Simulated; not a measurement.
## Time and memory for Si3Bi4O12

```yaml
crystal:
  lattice:
    - [-5.1339432084, 5.1339432084, 5.1339432084]
    - [5.1339432084, -5.1339432084, 5.1339432084]
    - [5.1339432084, 5.1339432084, -5.1339432084]
  atoms:
    - { symbol: Si, position: [0.625, 0.375, 0.25] }
    - { symbol: Si, position: [0.375, 0.25, 0.625] }
    - { symbol: Si, position: [0.25, 0.625, 0.375] }
    - { symbol: Si, position: [0.875, 0.125, 0.75] }
    - { symbol: Si, position: [0.75, 0.875, 0.125] }
    - { symbol: Si, position: [0.125, 0.75, 0.875] }
    - { symbol: Bi, position: [0.5, 0.0, 0.3366753] }
    - { symbol: Bi, position: [0.3366753, 0.5, 0.0] }
    - { symbol: Bi, position: [0.8366753, 0.5, 0.0] }
    - { symbol: Bi, position: [0.6633247, 0.6633247, 0.6633247] }
    - { symbol: Bi, position: [0.0, 0.8366753, 0.5] }
    - { symbol: Bi, position: [0.0, 0.3366753, 0.5] }
    - { symbol: Bi, position: [0.5, 0.0, 0.8366753] }
    - { symbol: Bi, position: [0.1633247, 0.1633247, 0.1633247] }
    - { symbol: O, position: [0.34826775, 0.19125049, 0.41937367] }
    - { symbol: O, position: [0.91937367, 0.69125049, 0.84826775] }
    - { symbol: O, position: [0.08062633, 0.27187682, 0.92889408] }
    - { symbol: O, position: [0.84826775, 0.91937367, 0.69125049] }
    - { symbol: O, position: [0.92889408, 0.08062633, 0.27187682] }
    - { symbol: O, position: [0.69125049, 0.84826775, 0.91937367] }
    - { symbol: O, position: [0.58062633, 0.42889408, 0.77187682] }
    - { symbol: O, position: [0.80874951, 0.72812318, 0.15701726] }
    - { symbol: O, position: [0.15173225, 0.57110592, 0.84298274] }
    - { symbol: O, position: [0.34298274, 0.07110592, 0.65173225] }
    - { symbol: O, position: [0.27187682, 0.92889408, 0.08062633] }
    - { symbol: O, position: [0.30874951, 0.65701726, 0.22812318] }
    - { symbol: O, position: [0.77187682, 0.58062633, 0.42889408] }
    - { symbol: O, position: [0.15701726, 0.80874951, 0.72812318] }
    - { symbol: O, position: [0.42889408, 0.77187682, 0.58062633] }
    - { symbol: O, position: [0.65173225, 0.34298274, 0.07110592] }
    - { symbol: O, position: [0.07110592, 0.65173225, 0.34298274] }
    - { symbol: O, position: [0.57110592, 0.84298274, 0.15173225] }
    - { symbol: O, position: [0.19125049, 0.41937367, 0.34826775] }
    - { symbol: O, position: [0.72812318, 0.15701726, 0.80874951] }
    - { symbol: O, position: [0.22812318, 0.30874951, 0.65701726] }
    - { symbol: O, position: [0.65701726, 0.22812318, 0.30874951] }
    - { symbol: O, position: [0.41937367, 0.34826775, 0.19125049] }
    - { symbol: O, position: [0.84298274, 0.15173225, 0.57110592] }
kpoints:
  mp_grid: { grid: [3, 3, 3] }
scf:
  occupations: { method: fermi_dirac, width: 0.02 }
hamiltonian:
  xc: pbe
  pseudopotentials: { kind: paw }
output:
  forces: true
  stress: true
  populations: true
  efg:
    quadrupole_moments_barn: { Bi: -0.516, O: -0.02558 }
    contact_densities: true
```

```sh
dft run input.yaml --threads 1 --pin off --max-ram 2560MiB --backend cpu --events-out ev --progress --plain --runs-dir out
```

It runs on 1 thread of Intel Xeon Platinum 8259CL CPU @ 2.50GHz (Skylake/Cascade Lake) (x86_64; 36 cores open to the job, memory cap 2.5 GiB, no GPU), a shared host with a load of 0.5 a core.

Task: Estimate the wall time and the peak memory.

Result: About 64 s of wall time (64 s of CPU time) and 1.2 GiB. The run holds 288 valence electrons in 182 bands, about 10641 plane waves a k-point and 4 irreducible k-points, and took 7 SCF iterations. Times on a shared host vary by tens of per cent.
